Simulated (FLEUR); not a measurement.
**TiRh: single point with PBE**

TiRh:

```xyz
2
Lattice="2.9880 0.0000 0.0000 0.0000 2.9880 0.0000 0.0000 0.0000 3.3500" Properties=species:S:1:pos:R:3 pbc="T T T"
Rh    0.0000    0.0000    0.0000
Ti    1.4940    1.4940    1.6750
```

```json
{
 "Program": "FLEUR MaX-R8.1 (later development tree)",
 "Task": "single point",
 "Functional": "PBE",
 "Potentials or basis": "all-electron",
 "Basis": "FLAPW",
 "Kmax": "4.56 1/bohr",
 "k mesh": "9 × 9 × 8",
 "Occupations": "fermi-dirac, width 0.05 eV",
 "Spin": "no spin polarisation"
}
```

The band gap on the k mesh is none (metal or under the smearing width). The valence electrons inside the program's atomic spheres are Rh 16.03; Ti 9.81 (radii Rh 2.53, Ti 2.15 bohr).

Levels at points of the mesh, in eV from the Fermi level:
```
           k point  band 11  band 12  band 13  band 14  band 15  band 16  band 17  band 18
(0.00, 0.00, 0.00)    -5.05    -2.42    -2.42    -1.76     0.33     1.23     2.51     2.62
(0.00, 0.00, 0.50)    -3.82    -2.25    -2.25    -1.36    -1.24    -0.43     0.77     0.77
```

Core levels (eV from the Fermi level):
```
atom                                                                                                                             levels
1 Rh  1s1/2 -23023.1, 2s1/2 -3334.2, 2p1/2 -3086.7, 2p3/2 -2942.1, 3s1/2 -593.0, 3p1/2 -496.2, 3p3/2 -471.3, 3d3/2 -299.9, 3d5/2 -295.0
2 Ti                                                                            1s1/2 -4862.8, 2s1/2 -531.8, 2p1/2 -443.0, 2p3/2 -437.2
```

It took 97 s on 1 thread of Arm Neoverse V1, with other jobs on the host, peak memory 0.08 GiB.
